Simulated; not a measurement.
**Polymorphs of SrO**

Computed with an electronic-structure code, DFT PBE, scalar-relativistic, plane waves, PAW. Settings: cutoff 420 eV, Γ-centred meshes spaced at most about 0.3 Å⁻¹, and about 0.25 Å⁻¹ or finer for metals (2π included), Gaussian smearing. No spin polarisation.

Energies over the elements count from the elements' standard structures at the same level (O₂ as a molecule), with no fitted energy shifts.

All energies are static (0 K, no zero-point motion). Only the structures computed here compete, so a lower one can exist. No dispersion correction is applied, so the spacing and binding between layers, chains or molecules are poorly described (P4/mmm), and this can change margins and order among such cells. Kohn–Sham gaps at this level usually fall short of measured ones. The zero gap of Cmmm may come from the functional, which often closes small gaps. A magnetic state wasn't ruled out in cells without spin, among them P6/mmm at 19.9 Å³/atom, P6/mmm at 24.3 Å³/atom.

Invented guesses and database cells were relaxed alike, and ends that match in structure were merged. ΔE counts from the first row. Coordination counts O atoms around Sr (those within 1.25 times the shortest such distance or 1.15 times the sum of covalent radii; a plus sign parts nearer from farther groups; a slash parts the counts of unlike sites). The ends were matched against large subsets of the Crystallography Open Database and the Materials Project, so a missing match doesn't prove that a structure is unreported.

```csv
#,reached from,type and space group,atoms,Å³/atom,coordination,ΔE (meV/atom),gap on mesh (eV),in databases,checks
1,a cell as deposited in COD,"rock salt, Fm-3m (No. 225)",2,17.5,Sr 6,0,3.33,COD,-
2,a Materials Project cell (its symmetry changed),P6_3/mmc (No. 194),4,20.7,Sr 5,51,2.61,"Materials Project, symmetry changed",-
3,a Materials Project cell,"anti-nickel arsenide, P6_3/mmc (No. 194)",4,17.3,Sr 6,90,2.97,Materials Project,-
4,"6-connected net, two elements alternating",R-3m (No. 166),6,17.6,Sr 6,103,3.50,no match,no imaginary mode at Γ (other wave vectors untested)
5,ScGa type (Cmcm),Cmcm (No. 63),4,19.9,Sr 5,176,2.13,no match,-
6,random cell with space group P-6,"tungsten carbide, P-6m2 (No. 187)",2,17.3,Sr 6,206,2.81,no match,-
7,CrO type (Cccm),Cccm (No. 66),4,19.5,Sr 4,306,1.64,loose match only,-
8,FeS type (P4/nmm),P4/nmm (No. 129),4,16.3,Sr 4+4,408,3.14,no match,-
9,caesium chloride type (Pm-3m),"caesium chloride, Pm-3m (No. 221)",2,15.4,Sr 8,413,2.80,no match,-
10,random cell with space group Pccm,P4/mmm (No. 123),2,36.1,Sr 4,441,1.15,no match,-
11,CoSn type (P6/mmm),P6/mmm (No. 191),6,19.9,Sr 4+2,760,0.00,no match,-
12,ordered vacancies on the anion sites of rutile,Cmmm (No. 65),4,32.6,Sr 2/4,895,0.00,no match,-
13,random cell,P6/mmm (No. 191),4,24.3,Sr 6,1449,0.00,no match,-
```

The lowest: Space group Fm-3m (No. 225), cubic, a = 5.195 Å. Around Sr lie 6 O at 2.60 Å; O has 6 Sr at 2.60 Å. Its energy over the elements is −2.719 eV/atom. It is a structure that the Crystallography Open Database (COD) lists.

```
Sr O
1.0
     0.00000    2.59737    2.59737
     2.59737    0.00000    2.59737
     2.59737    2.59737    0.00000
Sr O
1 1
Direct
  0.50000 0.50000 0.50000
  0.00000 0.00000 0.00000
```

The second: Space group P6_3/mmc (No. 194), hexagonal, a = 4.290 Å, c = 5.183 Å. Sr has 5 O at 2.48–2.59 Å; around O lie 5 Sr at 2.48–2.59 Å. Counting O atoms around Sr, the first has Sr 6 and the second has Sr 5. Cells relaxed within their symmetry can be saddle points. Some structure types and database cells were kept out of the candidates from the start, so a known form may be missing.
